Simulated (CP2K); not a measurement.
Here is a CP2K 2026.2 calculation.

File nagdse2_bands.inp:

```
&GLOBAL
  PROJECT nagdse2_bands
  RUN_TYPE ENERGY_FORCE
  PRINT_LEVEL LOW
&END GLOBAL
&FORCE_EVAL
  METHOD QS
  STRESS_TENSOR ANALYTICAL
  &DFT
    BASIS_SET_FILE_NAME BASIS_MOLOPT_UCL
    BASIS_SET_FILE_NAME BASIS_MOLOPT_UZH
    POTENTIAL_FILE_NAME GTH_POTENTIALS
    UKS T
    MULTIPLICITY 8
    &MGRID
      CUTOFF 1350
      REL_CUTOFF 60
      NGRIDS 5
    &END MGRID
    &QS
      METHOD GPW
      EPS_DEFAULT 1.0E-10
    &END QS
    &KPOINTS
      SCHEME MONKHORST-PACK 8 8 8
      GAMMA_CENTERED T
      SYMMETRY T
      SYMMETRY_BACKEND SPGLIB
    &END KPOINTS
    &SCF
      SCF_GUESS ATOMIC
      EPS_SCF 1.0E-6
      MAX_SCF 150
      ADDED_MOS 19 26
      CHOLESKY OFF
      EPS_EIGVAL 1.0E-7
      &DIAGONALIZATION ON
        ALGORITHM STANDARD
      &END DIAGONALIZATION
      &MIXING ON
        METHOD PULAY_MIXING
        ALPHA 0.4
        BETA 1.5
        NBUFFER 6
      &END MIXING
      &SMEAR ON
        METHOD FERMI_DIRAC
        ELECTRONIC_TEMPERATURE [K] 1160.452
      &END SMEAR
    &END SCF
    &XC
      &XC_FUNCTIONAL
        &PBE
          PARAMETRIZATION PBESOL
        &END PBE
      &END XC_FUNCTIONAL
    &END XC
    &PRINT
      &KPOINTS ON
      &END KPOINTS
      &MULLIKEN ON
      &END MULLIKEN
      &MO ON
        ENERGIES T
        OCCUPATION_NUMBERS T
        &EACH
          QS_SCF 0
        &END EACH
        ADD_LAST NUMERIC
      &END MO
      &BAND_STRUCTURE
        FILE_NAME bands.bs
        ADDED_MOS 6
        &KPOINT_SET
          UNITS B_VECTOR
          NPOINTS 10
          SPECIAL_POINT GAMMA 0.00000000 0.00000000 0.00000000
          SPECIAL_POINT L 0.50000000 0.00000000 0.00000000
          SPECIAL_POINT B1 0.31310798 -0.37378404 0.18689202
        &END KPOINT_SET
        &KPOINT_SET
          UNITS B_VECTOR
          NPOINTS 10
          SPECIAL_POINT B 0.31310798 -0.31310798 -0.18689202
          SPECIAL_POINT Z 0.00000000 0.00000000 -0.50000000
          SPECIAL_POINT GAMMA 0.00000000 0.00000000 0.00000000
          SPECIAL_POINT X 0.34344601 -0.34344601 0.34344601
        &END KPOINT_SET
        &KPOINT_SET
          UNITS B_VECTOR
          NPOINTS 10
          SPECIAL_POINT Q 0.31310798 -0.34344601 0.00000000
          SPECIAL_POINT F 0.00000000 -0.50000000 0.00000000
          SPECIAL_POINT P1 0.00000000 -0.46966197 -0.18689202
          SPECIAL_POINT Z 0.00000000 0.00000000 -0.50000000
        &END KPOINT_SET
        &KPOINT_SET
          UNITS B_VECTOR
          NPOINTS 10
          SPECIAL_POINT L 0.50000000 0.00000000 0.00000000
          SPECIAL_POINT P 0.46966197 0.00000000 -0.34344601
        &END KPOINT_SET
      &END BAND_STRUCTURE
    &END PRINT
  &END DFT
  &SUBSYS
    &CELL
      ABC 4.1707075728 4.1707075728 7.3197531068
      ALPHA_BETA_GAMMA 106.5525129291 90.0000000000 60.0000000000
      PERIODIC XYZ
    &END CELL
    &COORD
      SCALED
      Gd  0.0000000000 0.0000000000 0.0000000000
      Se  0.2554661900 0.4890676200 0.2336014300
      Se  0.7445338100 0.5109323800 0.7663985700
      Na  0.5000000000 0.0000000000 0.5000000000
    &END COORD
    &KIND Gd
      BASIS_SET DZVP-MOLOPT-SR-GTH-q18
      POTENTIAL GTH-PBE-q18
      MAGNETIZATION 7.0
    &END KIND
    &KIND Se
      BASIS_SET DZVP-MOLOPT-PBE-GTH-q6
      POTENTIAL GTH-PBE-q6
      POTENTIAL_FILE_NAME POTENTIAL_UZH
    &END KIND
    &KIND Na
      BASIS_SET DZVP-MOLOPT-PBE-GTH-q9
      POTENTIAL GTH-PBE-q9
      POTENTIAL_FILE_NAME POTENTIAL_UZH
    &END KIND
    &PRINT
      &ATOMIC_COORDINATES ON
      &END ATOMIC_COORDINATES
      &CELL ON
      &END CELL
    &END PRINT
  &END SUBSYS
  &PRINT
    &FORCES ON
    &END FORCES
    &STRESS_TENSOR ON
    &END STRESS_TENSOR
  &END PRINT
&END FORCE_EVAL
```

Potentials or basis: GTH_POTENTIALS Gd GTH-PBE-q18; POTENTIAL_UZH Se GTH-PBE-q6, Na GTH-PBE-q9; DZVP-MOLOPT-SR-GTH, DZVP-MOLOPT-PBE-GTH basis.

Run with:

```sh
$ OMP_NUM_THREADS=1 mpirun -n 4 cp2k.psmp -i nagdse2_bands.inp -o nagdse2_bands.out
```

(1) Estimate the largest force.

(2) Predict the Mulliken charges.

Answers

(1) 0.027 eV/Å.

(2) Gd +0.43; Se -0.42; Na +0.41 e.

Caveat: the potentials were made for another functional, which shifts forces and pressure; a cell with one magnetic atom can't hold antiferromagnetic order, which such compounds often take.

Timing: the PBEsol band structure behind this (4 atoms in its input) took 3.6 min of wall time on 4 MPI ranks of Arm Neoverse N1. The host was shared with other jobs.
